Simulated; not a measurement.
# All-electron card of CdI2

```yaml
crystal:
  lattice:
    - [4.24000, 0.00000, 0.00000]
    - [-2.12000, 3.67195, 0.00000]
    - [0.00000, 0.00000, 13.67000]
  atoms:
    - { symbol: Cd, position: [0.33333, 0.66667, 0.00000] }
    - { symbol: Cd, position: [0.66667, 0.33333, 0.50000] }
    - { symbol: I, position: [0.33333, 0.66667, 0.37500] }
    - { symbol: I, position: [0.66667, 0.33333, 0.87500] }
    - { symbol: I, position: [0.00000, 0.00000, 0.62500] }
    - { symbol: I, position: [0.00000, 0.00000, 0.12500] }
```

Atom numbers follow the list: Cd1, Cd2, I3, I4, I5, I6.

The cell is COD entry 9009138, as deposited and not checked against the literature; nothing was relaxed. Its inner coordinates are ideal values, not refined ones.

Spin–orbit coupling is left out, though it moves levels of the heavy atoms by tenths of an eV or more.

Methods: DFT, PBE, all-electron LAPW, scalar-relativistic; DFT, PBE, PAW with the program's default frozen-core files, scalar-relativistic.

For LAPW: a Γ-centred 6×6×2 k mesh, Fermi–Dirac smearing of 0.01 eV, basis error target 0.5 meV/atom, no spin polarisation. PAW takes a cutoff of 420 eV at this cell. The runs share mesh, smearing and spin set-up. Values come from LAPW unless marked.

```json
{
 "Pressure at this cell": "1.98 GPa",
 "Largest force": "0.0050 Ry/bohr on I5",
 "Bader charges (from the PAW run)": "Cd1 +0.79, I3 -0.39, I5 -0.39 e",
 "Smallest direct gap on the path": "2.37 eV",
 "Volume per atom": "35.47 Å³"
}
```

Q: Löwdin charges (with 0.47 e of the cell spilling out of the atomic basis, so their sizes and signs hang on that basis): what does the calculation give?

A: Cd1 1.18, I3 -0.47, I5 -0.47 e.

Q: Predict this quantity. Band gap.

A: 2.23 eV, indirect from the line Γ–M (0.5, 0, 0) to M (0.5, 0, 0).

Run times: of two timed runs behind this (inputs of 6 atoms), the shorter took 44 s of wall time and the longer 90 s, on 2 threads (processor not recorded). The program was a development build.
